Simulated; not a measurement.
**ZrO2 — electrostatic potentials at the O nuclei**

Cell: a computed structure from the Materials Project (it need not be an observed phase), atoms as given.

```cif
data_ZrO2
_symmetry_space_group_name_H-M 'C2/m'
_symmetry_Int_Tables_number 12
_cell_length_a 13.2700
_cell_length_b 3.9856
_cell_length_c 7.0567
_cell_angle_alpha 90.000
_cell_angle_beta 107.112
_cell_angle_gamma 90.000
loop_
_atom_site_label
_atom_site_type_symbol
_atom_site_symmetry_multiplicity
_atom_site_Wyckoff_symbol
_atom_site_fract_x
_atom_site_fract_y
_atom_site_fract_z
Zr1 Zr 4 i 0.1010 0.0000 0.2117
Zr2 Zr 4 i 0.1928 0.0000 0.7880
O5 O 4 i 0.0590 0.0000 0.8781
O6 O 4 i 0.6441 0.0000 0.2093
O7 O 4 i 0.1298 0.0000 0.5045
O8 O 4 i 0.2602 0.0000 0.1460
```

One atom of each set is listed; the run and its k-mesh use a cell of 12 atoms with edges of 6.93, 6.93, 7.06 Å.

The numbers come from a DFT calculation (r2SCAN, plane waves and PAW (field gradients read without the response of the frozen cores, which leaves them typically 4 to 6 % off), scalar-relativistic, 500 eV cutoff, Γ-centred 6×6×4 k-points, Fermi–Dirac smearing 0.02 eV).

The potential at a nucleus is that of all electrons and the other nuclei. A higher potential binds the core electrons more strongly, so differences between sites of one element are the initial-state part of core-level shifts.

Problem. Rank the O sites by the potential at the nucleus, lowest first, and give each against the lowest.
A. O7: 2 Zr at 1.93–1.99 Å, angle 166°
B. O5: 3 Zr at 2.03–2.25 Å
C. O8: 4 Zr at 2.10–2.42 Å
D. O6: 3 Zr at 2.07–2.16 Å

Solution. A (0.00 V), D (0.27 V), B (0.44 V), C (0.78 V).

Time and hardware: the run behind this (12 atoms in its input) took 53 s of wall time on one thread of Intel Xeon Platinum 8488C (Sapphire Rapids), with a peak memory of 1.4 GiB. The command was `dft run input.yaml --threads 1 --pin off --max-ram 3072MiB --backend cpu --events-out ev --progress --plain --runs-dir out`. The host was shared with other jobs. The program was a development build.
